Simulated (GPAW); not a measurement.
Ti:

```xyz
2
Lattice="2.9500 0.0000 0.0000 -1.4750 2.5548 0.0000 0.0000 0.0000 4.6800" Properties=species:S:1:pos:R:3 pbc="T T T"
Ti    1.4750    0.8516    3.5100
Ti    0.0000    1.7032    1.1700
```

* Program: GPAW 26.7.0
* Task: relaxation of cell and atoms
* Functional: PBEsol
* Dispersion: D3(BJ)
* Potentials or basis: PAW data sets generated in the run's folder for this functional
* Cutoff: 600 eV
* Basis: pw
* k mesh: 10 × 10 × 6
* Occupations: fermi-dirac, width 0.05 eV
* Spin: no spin polarisation

At the start: pressure -11.6 GPa; volume 17.64 Å³/atom.

Q: Where does the relaxation end?

A: Over 18 steps the energy falls by 60.8 meV/atom and the volume is 15.88 Å³/atom (-9.9 %); space group P6_3/mmc (No. 194, to 0.05 Å).

Step by step:
| step | energy change (eV) | largest force (eV/Å) | pressure (GPa) | volume (Å³) |
| --- | --- | --- | --- | --- |
| 1 | 0.0000 | 0.0000 | -11.60 | 35.27 |
| 2 | -0.0413 | 0.0000 | -9.85 | 34.60 |
| 3 | -0.0951 | 0.0001 | -6.30 | 33.41 |
| 4 | -0.1216 | 0.0001 | -1.06 | 31.94 |
| 5 | -0.0952 | 0.0000 | 5.29 | 30.49 |
| 6 | -0.0974 | 0.0000 | 5.01 | 30.55 |
| 7 | -0.1014 | 0.0000 | 4.48 | 30.66 |
| 8 | -0.1065 | 0.0000 | 3.72 | 30.82 |
| 9 | -0.1118 | 0.0000 | 2.79 | 31.03 |
| 10 | -0.1164 | 0.0000 | 1.73 | 31.27 |
| 11 | -0.1200 | 0.0000 | 0.63 | 31.53 |
| 12 | -0.1216 | 0.0000 | -0.48 | 31.79 |
| 13 | -0.1216 | 0.0000 | -0.47 | 31.79 |
| 14 | -0.1216 | 0.0000 | -0.46 | 31.79 |
| 15 | -0.1216 | 0.0000 | -0.44 | 31.79 |
| 16 | -0.1216 | 0.0000 | -0.42 | 31.78 |
| 17 | -0.1216 | 0.0000 | -0.39 | 31.77 |
| 18 | -0.1216 | 0.0000 | -0.36 | 31.77 |

Final structure:
```xyz
2
Lattice="2.8529 0.0000 0.0000 -1.4264 2.4707 0.0000 0.0000 0.0000 4.5067" Properties=species:S:1:pos:R:3 pbc="T T T"
Ti    1.4264    0.8236    3.3800
Ti    0.0000    1.6471    1.1267
```

Caveat: the real-space grid changes only in steps as the cell moves; pairwise dispersion overbinds metals, which lowers pressure and volume.

The PBEsol+D3(BJ) cell relaxation behind this (2 atoms in its input) took 7.4 min of wall time on one thread of Arm Neoverse V1. The host was shared with other jobs.
